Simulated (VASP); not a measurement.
# InP (Fm-3m) in VASP: further runs

Aim: see how the results for InP move with the level of theory and the settings. Levels: r2SCAN, HSE06. Tasks: relaxation of the atoms, single point.

Program: VASP 6.6.1. These are calculated values, not measurements. Logs are shortened: lines on timing, memory, paths and dates and some standing lists are left out, and cuts for length are marked.

### 1 The crystal as given

The structure is cubic, space group Fm-3m (No. 225). Conventional cell: a = 5.538 Å, b = 5.538 Å, c = 5.538 Å, α = 90.00°, β = 90.00°, γ = 90.00°. In (site symmetry m-3m) is surrounded by 6 P at 2.77 Å. P (site symmetry m-3m) has 6 In at 2.77 Å as nearest neighbours.

Measurements of this composition are mostly on another form, of space group No. 216.

### 2 Relaxation of the atoms, r2SCAN (atoms moved at random, drawn with an rms of 0.15 Å)

INCAR reads:

```
SYSTEM = InP
PREC = Accurate
ENCUT = 520
EDIFF = 1E-6
ISMEAR = 0
SIGMA = 0.05
LREAL = .False.
LASPH = .True.
NELM = 60
ALGO = Normal
ISIF = 2
LWAVE = .False.
LCHARG = .False.
METAGGA = R2SCAN
LMIXTAU = .True.
IBRION = 2
NSW = 40
EDIFFG = -0.01
```

KPOINTS reads:

```
Automatic mesh
0
Gamma
  8 8 8
  0 0 0
```

POSCAR reads:

```
InP
1.0
    0.0000000000      2.7688340000      2.7688340000
    2.7688340000      0.0000000000      2.7688340000
    2.7688340000      2.7688340000      0.0000000000
In P
1 1
Direct
    0.0164190000      0.0188430000     -0.0407800000
    0.5095260000      0.4635080000      0.4868360000
```

Potentials or basis: VASP PAW PBE potentials, release 64 (In_d, P).

Started as:

```
cat potpaw_PBE.64/In_d/POTCAR potpaw_PBE.64/P/POTCAR > POTCAR
mpirun -np 1 vasp_std > vasp.out
```

OUTCAR:

```text
SYSTEM = InP
   PREC = Accurate
   ENCUT = 520
   EDIFF = 1E-6
   ISMEAR = 0
   LREAL = .False.
   LASPH = .True.
   NELM = 60
   ISIF = 2
   METAGGA = R2SCAN
   IBRION = 2
   NSW = 40
   EDIFFG = -0.01

 ion  position               nearest neighbor table
   1  0.016  0.019  0.959-   2 2.60   2 2.70   2 2.72   2 2.83   2 2.85   2 2.94
   2  0.510  0.464  0.487-   1 2.60   1 2.70   1 2.72   1 2.83   1 2.85   1 2.94

  LATTYP: Found a face centered cubic cell.
 ALAT       =     5.5376680000

  Lattice vectors:

 A1 = (   0.0000000000,   2.7688340000,   2.7688340000)
 A2 = (   2.7688340000,   0.0000000000,   2.7688340000)
 A3 = (   2.7688340000,   2.7688340000,   0.0000000000)

Analysis of symmetry for initial positions (statically):
=====================================================================
 Subroutine PRICEL returns:
 Original cell was already a primitive cell.

 Routine SETGRP: Setting up the symmetry group for a
 face centered cubic supercell.

 Subroutine GETGRP returns: Found  1 space group operations
 (whereof  1 operations were pure point group operations)
 out of a pool of 48 trial point group operations.

The static configuration has the point symmetry C_1 .

Analysis of symmetry for dynamics (positions and initial velocities):
=====================================================================
 Subroutine PRICEL returns:
 Original cell was already a primitive cell.

 Routine SETGRP: Setting up the symmetry group for a
 face centered cubic supercell.

 Subroutine GETGRP returns: Found  1 space group operations
 (whereof  1 operations were pure point group operations)
 out of a pool of 48 trial point group operations.

The dynamic configuration has the point symmetry C_1 .

 Subroutine INISYM returns: Found  1 space group operations
 (whereof  1 operations are pure point group operations),
 and found     1 'primitive' translations

----------------------------------------------------------------------------------------

                                     Primitive cell

  volume of cell :      42.4542

  direct lattice vectors                    reciprocal lattice vectors
     0.000000000  2.768834000  2.768834000    -0.180581429  0.180581429  0.180581429
     2.768834000  0.000000000  2.768834000     0.180581429 -0.180581429  0.180581429
     2.768834000  2.768834000  0.000000000     0.180581429  0.180581429 -0.180581429

  length of vectors
     3.915722595  3.915722595  3.915722595     0.312776210  0.312776210  0.312776210

  position of ions in fractional coordinates (direct lattice)
     0.016419000  0.018843000  0.959220000
     0.509526000  0.463508000  0.486836000

  ion indices of the primitive-cell ions
   primitive index   ion index
                 1           1
                 2           2

----------------------------------------------------------------------------------------

 KPOINTS: Automatic mesh

Automatic generation of k-mesh.
 Grid dimensions read from file:
 generate k-points for:    8    8    8

 Generating k-lattice:

  Cartesian coordinates                     Fractional coordinates (reciprocal lattice)
    -0.022572679  0.022572679  0.022572679     0.125000000  0.000000000  0.000000000
     0.022572679 -0.022572679  0.022572679     0.000000000  0.125000000  0.000000000
     0.022572679  0.022572679 -0.022572679     0.000000000  0.000000000  0.125000000

  Length of vectors
     0.039097026  0.039097026  0.039097026

  Shift w.r.t. Gamma in fractional coordinates (k-lattice)
     0.000000000  0.000000000  0.000000000

 Subroutine IBZKPT returns following result:
 ===========================================

 Found    260 irreducible k-points:

 Following reciprocal coordinates:
            Coordinates               Weight
  0.000000  0.000000  0.000000      1.000000
  0.125000  0.000000  0.000000      2.000000
  0.000000  0.125000  0.000000      2.000000
  0.000000  0.000000  0.125000      2.000000
  0.125000  0.125000  0.125000      2.000000
  0.250000  0.000000  0.000000      2.000000
[... 16 lines left out ...]
  0.125000  0.000000  0.250000      2.000000
  0.125000  0.125000 -0.125000      2.000000
 [... further k-points ...]
   k-points           NKPTS =    260   k-points in BZ     NKDIM =    260   number of bands    NBANDS=     13
   number of dos      NEDOS =    301   number of ions     NIONS =      2
   total plane-waves  NPLWV =  27000
   dimension x,y,z NGX =    30 NGY =   30 NGZ =   30
   dimension x,y,z NGXF=    60 NGYF=   60 NGZF=   60
   ions per type =               1   1
   NGX,Y,Z   is equivalent  to a cutoff of  12.74, 12.74, 12.74 a.u.
   NGXF,Y,Z  is equivalent  to a cutoff of  25.47, 25.47, 25.47 a.u.
 SYSTEM =  InP
   PREC   = accura    normal or accurate (medium, high low for compatibility)
   ISTART =      0    job   : 0-new  1-cont  2-samecut
   ICHARG =      2    charge: 1-file 2-atom 10-const
   ISPIN  =      1    spin polarized calculation?
   LNONCOLLINEAR =      F non collinear calculations
   LSORBIT =      F    spin-orbit coupling
   LASPH  =      T    aspherical Exc in radial PAW
   ENCUT  =  520.0 eV  38.22 Ry    6.18 a.u.   7.28  7.28  7.28*2*pi/ulx,y,z
   NELM   =     60;   NELMIN=  2; NELMDL= -5     # of ELM steps
   EDIFF  = 0.1E-05   stopping-criterion for ELM
   LREAL  =      F    real-space projection
   EDIFFG = -.1E-01   stopping-criterion for IOM
   NSW    =     40    number of steps for IOM
   IBRION =      2    ionic relax: 0-MD 1-quasi-New 2-CG
   NFREE  =      1    steps in history (QN), initial steepest desc. (CG)
   ISIF   =      2    stress and relaxation
   ISYM   =      2    0-nonsym 1-usesym 2-fastsym
   POTIM  = 0.5000    time-step for ionic-motion
   TEBEG  =    0.0;   TEEND  =   0.0 temperature during run
   PSTRESS=    0.0 pullay stress
   NELECT =      18.0000    total number of electrons
   NUPDOWN=      -1.0000    fix difference up-down
   EMIN   =  10.00;   EMAX   =-10.00  energy-range for DOS
   EFERMI =   0.00;   METHOD = LEGACY
   ISMEAR =     0;   SIGMA  =   0.05  broadening in eV -4-tet -1-fermi 0-gaus
   EFERMI_NEDOS =   21; number of points for ismear=-14 and -15
   IALGO  =     38    algorithm
   IMIX   =      4    mixing-type and parameters
     AMIX     =   0.40;   BMIX     =  1.00
     AMIX_MAG =   1.60;   BMIX_MAG =  1.00
  volume/ion in A,a.u.               =      21.23       143.25
  Fermi-wavevector in a.u.,A,eV,Ry     =   1.229869  2.324115 20.579860  1.512577
  Thomas-Fermi vector in A             =   2.364739
   LORBIT       =      0    0 simple, 1 ext, 2 COOP (PROOUT), +10 PAW based schemes
   METAGGA = R2SCAN    functional components
   LHFCALC =     F    Hartree Fock is set to
   AEXX    =    0.0000 exact exchange contribution
   IVDW    =     0    specifies the selected vdW correction
   LEPSILON=     F    determine dielectric tensor
   LRPA    =     F    only Hartree local field effects (RPA)
 conjugate gradient relaxation of ions
 non-spin polarized calculation
 Gauss-broadening in eV      SIGMA  =   0.05
  energy-cutoff  :      520.00
  volume of cell :       42.45
 maximum number of plane-waves:      1162
 NGX is ok and might be reduce to    30
   NGX = 15   NGY = 15   NGZ = 15

--------------------------------------- Ionic step        1  -------------------------------------------

 number of electron      18.0000000 magnetization

 Free energy of the ion-electron system (eV)
  ---------------------------------------------------
  ext. energy  EPLUGINS =         0.00000000
  ---------------------------------------------------
  free energy    TOTEN  =       -31.70183506 eV

  energy without entropy =      -31.70115979  energy(sigma->0) =      -31.70149743

------------------------ aborting loop because EDIFF is reached ----------------------------------------

  FORCE on cell =-STRESS in cart. coord.  units (eV):
  Direction    XX          YY          ZZ          XY          YZ          ZX
  --------------------------------------------------------------------------------------
  -------------------------------------------------------------------------------------
  Total       -0.4867195     -0.5719994      0.3074880      0.0062802      0.0274081     -0.0369283
  in kB      -18.3682854    -21.5866571     11.6042739      0.2370085      1.0343527     -1.3936371
  external PRESSURE =      -9.4502229 kB  Pullay stress =       0.0000000 kB
[... 273 lines left out ...]
  energy  without entropy=      -31.7325409597  energy(sigma->0) =      -31.73314133

--------------------------------------- Ionic step        9  -------------------------------------------

 number of electron      17.9999997 magnetization

 Free energy of the ion-electron system (eV)
  ---------------------------------------------------
  ext. energy  EPLUGINS =         0.00000000
  ---------------------------------------------------
  free energy    TOTEN  =       -31.73380675 eV

  energy without entropy =      -31.73260504  energy(sigma->0) =      -31.73320590

 E-fermi :   7.0741     XC(G=0): -11.0060

 val. band max:        7.0714398439   @ k =   0.1250   0.1250   0.2500
 cond. band min:       7.1432570679   @ k =   0.1250  -0.3750   0.5000
 fundamental gap:      0.0718172240
 Fermi energy:         7.0741148601

 k-point     1 :       0.0000    0.0000    0.0000
  band No.  band energies     occupation
      1      -7.9017      2.00000
      2      -7.9017      2.00000
      3      -7.8656      2.00000
      4      -7.8656      2.00000
      5      -7.8656      2.00000
      6      -5.5793      2.00000
      7       6.6259      2.00000
      8       6.6259      2.00000
      9       6.6259      2.00000
     10       7.9502      0.00000
     11      14.4494      0.00000
     12      14.4494      0.00000
     13      14.4495      0.00000
[... 353 lines left out ...]
 k-point    24 :       0.1250    0.1250   -0.1250
  band No.  band energies     occupation
      1      -7.9677      2.00000
      2      -7.9023      2.00000
      3      -7.8757      2.00000
      4      -7.8337      2.00000
      5      -7.8245      2.00000
      6      -4.8286      2.00000
      7       3.5681      2.00000
      8       6.0231      2.00000
      9       6.3508      2.00000
     10       9.9980      0.00000
     11      11.7612      0.00000
     12      13.0182      0.00000
     13      13.9187      0.00000

 [... further k-points ...]

------------------------ aborting loop because EDIFF is reached ----------------------------------------

  FORCE on cell =-STRESS in cart. coord.  units (eV):
  Direction    XX          YY          ZZ          XY          YZ          ZX
  --------------------------------------------------------------------------------------
  -------------------------------------------------------------------------------------
  Total       -0.5425500     -0.5425317     -0.5420901     -0.0000079      0.0000077      0.0000161
  in kB      -20.4752690    -20.4745786    -20.4579108     -0.0002984      0.0002908      0.0006084
  external PRESSURE =     -20.4692528 kB  Pullay stress =       0.0000000 kB
[... 17 lines left out ...]
  FREE ENERGIE OF THE ION-ELECTRON SYSTEM (eV)
  ---------------------------------------------------
  free  energy   TOTEN  =       -31.7338067484 eV

  energy  without entropy=      -31.7326050449  energy(sigma->0) =      -31.73320590

 reached required accuracy - stopping structural energy minimisation
```

Run time: 51 min. Hardware: 1 thread of Intel Xeon Platinum 8259CL at 2.50GHz (Skylake/Cascade Lake), shared host; peak memory 0.3 GiB.

What came out:

| Quantity | Value |
| --- | --- |
| Free energy | -31.7338 eV |
| Energy gained by relaxing | 16.0 meV/atom |
| Ionic steps | 9 |
| Pressure after relaxing | -2.0 GPa |
| Largest force after relaxing | 0.006 eV/Å |
| Band gap on the k mesh | none (metal or under the smearing width) |

Forces in eV/Å, atoms in the order of the input:
```
In  -0.001  0.001  0.005
P    0.001 -0.001 -0.005
```

Step by step:
```tsv
step	energy change (eV)	largest force (eV/Å)	pressure (GPa)
1	0.0000	0.3643	-0.95
2	-0.0111	0.2733	-1.27
3	-0.0290	0.0947	-1.93
4	-0.0312	0.0491	-2.01
5	-0.0312	0.0471	-2.02
6	-0.0316	0.0325	-2.03
7	-0.0319	0.0166	-2.04
8	-0.0319	0.0152	-2.05
9	-0.0320	0.0057	-2.05
```

Final structure:
```
In P
1.0
     0.00000    2.76883    2.76883
     2.76883    0.00000    2.76883
     2.76883    2.76883    0.00000
In P
1 1
Direct
  0.01269 0.99086 0.97332
  0.51326 0.49149 0.47273
```

Levels at points of the mesh, in eV from the Fermi level:
| k point | band 7 | band 8 | band 9 | band 10 | band 11 | band 12 |
| --- | --- | --- | --- | --- | --- | --- |
| (0.00, 0.00, 0.00) | -0.45 | -0.45 | -0.45 | 0.88 | 7.38 | 7.38 |
| (0.50, 0.00, 0.00) | -6.96 | 0.00 | 0.00 | 2.80 | 3.55 | 3.55 |
| (0.00, 0.50, 0.00) | -6.96 | 0.00 | 0.00 | 2.80 | 3.55 | 3.55 |
| (0.00, 0.00, 0.50) | -6.96 | 0.00 | 0.00 | 2.80 | 3.55 | 3.55 |
| (0.50, 0.50, 0.50) | -6.96 | 0.00 | 0.00 | 2.80 | 3.55 | 3.55 |
| (0.50, 0.50, 0.00) | -5.25 | -2.58 | -2.58 | -2.50 | 4.05 | 10.48 |
| (0.00, 0.50, 0.50) | -5.25 | -2.58 | -2.58 | -2.50 | 4.05 | 10.48 |
| (0.50, 0.00, 0.50) | -5.25 | -2.58 | -2.58 | -2.50 | 4.05 | 10.48 |

Caveat: the PAW data sets were made with another functional, which shifts forces and pressure a little.

### 3 Single point, r2SCAN

INCAR reads:

```
SYSTEM = InP
PREC = Accurate
ENCUT = 520
EDIFF = 1E-7
ISMEAR = -1
SIGMA = 0.05
LREAL = .False.
LASPH = .True.
NELM = 80
ALGO = Normal
ISIF = 2
LWAVE = .False.
LCHARG = .True.
METAGGA = R2SCAN
LMIXTAU = .True.
LELF = .True.
LVHAR = .True.
```

KPOINTS is that of step 2.

POSCAR reads:

```
InP
1.0
    0.0000000000      2.7688340000      2.7688340000
    2.7688340000      0.0000000000      2.7688340000
    2.7688340000      2.7688340000      0.0000000000
In P
1 1
Direct
    0.0000000000      0.0000000000      0.0000000000
    0.5000000000      0.5000000000      0.5000000000
```

Potentials or basis: VASP PAW PBE potentials, release 64 (In_d, P).

Started as:

```
cat potpaw_PBE.64/In_d/POTCAR potpaw_PBE.64/P/POTCAR > POTCAR
mpirun -np 1 vasp_std > vasp.out
```

It took 1.9 min on 1 thread of Intel Xeon Platinum 8259CL at 2.50GHz (Skylake/Cascade Lake), shared host; peak memory 0.18 GiB.

Results (log left out):

| Property | Result |
| --- | --- |
| Free energy | -31.7369 eV |
| Pressure | -2.0 GPa |
| Band gap on the k mesh | none (metal or under the smearing width) |

Levels at points of the mesh, in eV from the Fermi level:
```csv
k point,band 5,band 6,band 7,band 8,band 9,band 10,band 11,band 12,band 13
"(0.00, 0.00, 0.00)",-14.93,-12.65,-0.45,-0.45,-0.45,0.88,7.38,7.38,7.38
"(0.50, 0.00, 0.00)",-14.85,-10.51,-6.95,0.00,0.00,2.80,3.55,3.55,5.54
"(0.50, 0.50, 0.00)",-14.82,-9.33,-5.24,-2.57,-2.57,-2.49,4.05,10.48,10.48
```

Caveat: the PAW data sets were made with another functional, which shifts forces and pressure a little.

### 4 Single point, HSE06 (supercell [3, 3, 2], atoms moved at random, drawn with an rms of 0.05 Å)

POSCAR reads:

```
InP
1.0
    0.0000000000      8.3065020000      8.3065020000
    8.3065020000      0.0000000000      8.3065020000
    5.5376680000      5.5376680000      0.0000000000
In P
18 18
Direct
    0.0014560000     -0.0002630000      0.0022670000
    0.0047940000     -0.0031820000      0.4977130000
    0.0026770000      0.3319730000     -0.0008680000
    0.0005070000      0.3348000000      0.4993930000
    0.0001650000      0.6647600000     -0.0011300000
   -0.0015380000      0.6671480000      0.5025220000
    0.3342960000     -0.0009330000     -0.0028370000
    0.3379860000     -0.0010170000      0.5000320000
    0.3345020000      0.3315330000     -0.0119870000
    0.3348740000      0.3325780000      0.4988460000
    0.3268190000      0.6718170000      0.0037470000
    0.3320100000      0.6703850000      0.5054890000
    0.6649210000      0.0023500000     -0.0063100000
    0.6630200000      0.0011790000      0.4988210000
    0.6649130000      0.3347320000     -0.0024880000
    0.6656440000      0.3325270000      0.5017260000
    0.6677830000      0.6667090000      0.0031530000
    0.6685600000      0.6629620000      0.5011240000
    0.1647950000      0.1718410000      0.2470010000
    0.1638810000      0.1683190000      0.7474130000
    0.1652880000      0.4978310000      0.2535460000
    0.1681840000      0.4967970000      0.7488050000
    0.1646360000      0.8294100000      0.2571610000
    0.1678810000      0.8310440000      0.7548120000
    0.5032800000      0.1643020000      0.2491550000
    0.4950830000      0.1662320000      0.7555050000
    0.5007940000      0.5020070000      0.2463940000
    0.4945470000      0.5011360000      0.7493440000
    0.4984750000      0.8325460000      0.2559690000
    0.5016520000      0.8333730000      0.7499350000
    0.8320430000      0.1676150000      0.2533250000
    0.8316430000      0.1602280000      0.7582560000
    0.8310690000      0.4971160000      0.2535750000
    0.8331140000      0.5033350000      0.7468010000
    0.8369700000      0.8340990000      0.2481710000
    0.8283260000      0.8328720000      0.7527670000
```

INCAR.step1 reads:

```
ALGO = Normal
EDIFF = 1E-5
ENCUT = 520
GGA = PE
ISIF = 2
ISMEAR = 0
LASPH = T
LREAL = Auto
LUSENCCL = F
LWAVE = T
NBANDS = 186
NELM = 100
NSIM = 8
PREC = Accurate
SIGMA = 0.05
```

INCAR.step2 reads:

```
ALGO = Normal
EDIFF = 1E-5
ENCUT = 520
GGA = PE
HFSCREEN = 0.2
ISIF = 2
ISMEAR = 0
ISTART = 1
LASPH = T
LCHARG = F
LHFCALC = T
LREAL = Auto
LUSENCCL = F
LWAVE = F
NBANDS = 186
NELM = 100
NSIM = 8
PREC = Accurate
PRECFOCK = Fast
SIGMA = 0.05
```

KPOINTS reads:

```
k-points
0
Gamma
  1 1 1
```

Started as:

```
cat potpaw_PBE.64/In_d/POTCAR potpaw_PBE.64/P/POTCAR > POTCAR
cp INCAR.step1 INCAR
mpirun -np 1 vasp_gam > vasp.out
cp INCAR.step2 INCAR
mpirun -np 1 vasp_gam > vasp.out
```

It took 3.6 min on 1 × NVIDIA H100 80GB with 1 thread of AMD EPYC 7R13 (Zen 3), shared host; peak memory 2.2 GiB.

These settings aren't checked as converged: the numbers below hold their error.

What came out:

```
Free energy            : -156.7730 eV
Pressure               : 0.3 GPa
Largest force          : 1.098 eV/Å
Band gap on the k mesh : 0.32 eV
```

Caveat: the k mesh is coarse (spacing up to 0.98 Å⁻¹), so the values aren't converged, least of all with exact exchange; the PAW data sets were made with another functional, which shifts forces and pressure a little; spin-orbit coupling is left out, which moves the levels of the heavy elements; an odd mesh through Γ misses points on the zone boundary, where band edges often lie.

### 5 For comparison

An earlier run on the cell as given: functional PBE; potentials or basis VASP PAW PBE potentials, release 64 (In_d, P); cutoff 520 eV; k mesh 8 × 8 × 8; occupations fermi-dirac, width 0.05 eV; no spin polarisation.

* Pressure: -0.1 GPa
* Band gap on the k mesh: none (metal or under the smearing width)

### 6 Summary

```csv
task,level,cell,smearing,gap on the mesh (eV),pressure (GPa)
relaxation of the atoms,r2SCAN,"atoms relaxed from: atoms moved at random, drawn with an rms of 0.15 Å",gaussian 0.05 eV,none,-2.0
single point,r2SCAN,as given,fermi-dirac 0.05 eV,none,-2.0
single point,PBE,as given,fermi-dirac 0.05 eV,none,-0.1
```

Alike in all rows: potentials or basis VASP PAW PBE potentials, release 64 (In_d, P); no spin polarisation; k mesh 8 × 8 × 8; cutoff (eV) 520.

Caveats: the PAW data sets were made with another functional, which shifts forces and pressure a little (some runs).

Total energies depend on the potentials used, so only differences within one code and one set of settings carry meaning.
